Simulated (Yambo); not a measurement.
Here is a Yambo 5.3.0 calculation.

Contents of optics7.in:

```
optics
chi
Chimod= "HARTREE"
% BndsRnXd
 1 | 50 |
%
NGsBlkXd= 2 Ry
% LongDrXd
 0 | 1 | 0 |
%
% QpntsRXd
 1 | 1 |
%
% EnRngeXd
 0 | 20 | eV
%
% DmRngeXd
 0.05 | 0.05 | eV
%
ETStpsXd= 200
% XfnQP_E
 1.82 | 1.0 | 1.0 |
%
```

The input scf.in:

```
&CONTROL
  calculation = 'scf'
  prefix = 'pwscf'
  outdir = './tmp'
  pseudo_dir = './pseudo'
/
&SYSTEM
  ibrav = 0
  nat = 2
  ntyp = 2
  ecutwfc = 88
  nbnd = 16
  occupations = 'smearing'
  smearing = 'fd'
  degauss = 0.00367493
  force_symmorphic = .true.
/
&ELECTRONS
  conv_thr = 4d-10
  electron_maxstep = 120
  mixing_beta = 0.5
/
ATOMIC_SPECIES
Se    78.9710 Se.upf
Be     9.0122 Be.upf
CELL_PARAMETERS angstrom
   0.0000000000    2.5350000000    2.5350000000
   2.5350000000    0.0000000000    2.5350000000
   2.5350000000    2.5350000000    0.0000000000
ATOMIC_POSITIONS crystal
Se     0.7500000000    0.7500000000    0.7500000000
Be     0.0000000000    0.0000000000    0.0000000000
K_POINTS automatic
10 10 10 0 0 0
```

Contents of nscf.in:

```
&CONTROL
  calculation = 'nscf'
  prefix = 'pwscf'
  outdir = './tmp'
  pseudo_dir = './pseudo'
/
&SYSTEM
  ibrav = 0
  nat = 2
  ntyp = 2
  ecutwfc = 88
  nbnd = 160
  occupations = 'fixed'
  force_symmorphic = .true.
/
&ELECTRONS
  conv_thr = 1d-08
  diago_full_acc = .true.
  diago_thr_init = 1d-06
/
ATOMIC_SPECIES
Se    78.9710 Se.upf
Be     9.0122 Be.upf
CELL_PARAMETERS angstrom
   0.0000000000    2.5350000000    2.5350000000
   2.5350000000    0.0000000000    2.5350000000
   2.5350000000    2.5350000000    0.0000000000
ATOMIC_POSITIONS crystal
Se     0.7500000000    0.7500000000    0.7500000000
Be     0.0000000000    0.0000000000    0.0000000000
K_POINTS automatic
6 6 6 0 0 0
```

Potentials or basis: PseudoDojo 0.4.1 SR LDA standard.

Command:

```bash
$ OMP_NUM_THREADS=1 pw.x -in scf.in > scf.out
$ OMP_NUM_THREADS=1 pw.x -in nscf.in > nscf.out
$ cd tmp/pwscf.save; p2y; mv SAVE ../..; cd ../..
$ OMP_NUM_THREADS=1 yambo
$ OMP_NUM_THREADS=1 yambo -F optics7.in -J optics7 -C optics7_out
```

(1) Predict the electronic dielectric constant along the field.

(2) Estimate the electronic dielectric constant along the field, independent particles.

(3) Predict the band gap on the k mesh, mean-field level.

Results:

(1) 5.11.

(2) 5.64.

(3) 2.39 eV, indirect (least direct gap 4.49 eV).

Caveat: the scissor is the correction of the direct gap in an earlier G0W0 run on the same states; spectra need much finer meshes, so this one isn't converged; these spectra lack excitons.

The Yambo run behind this (2 atoms in its input) took 8.1 s of wall time on one thread of AMD EPYC 7R43 (Zen 3). The host was shared with other jobs, which can slow a run. The ground-state run before it isn't counted.
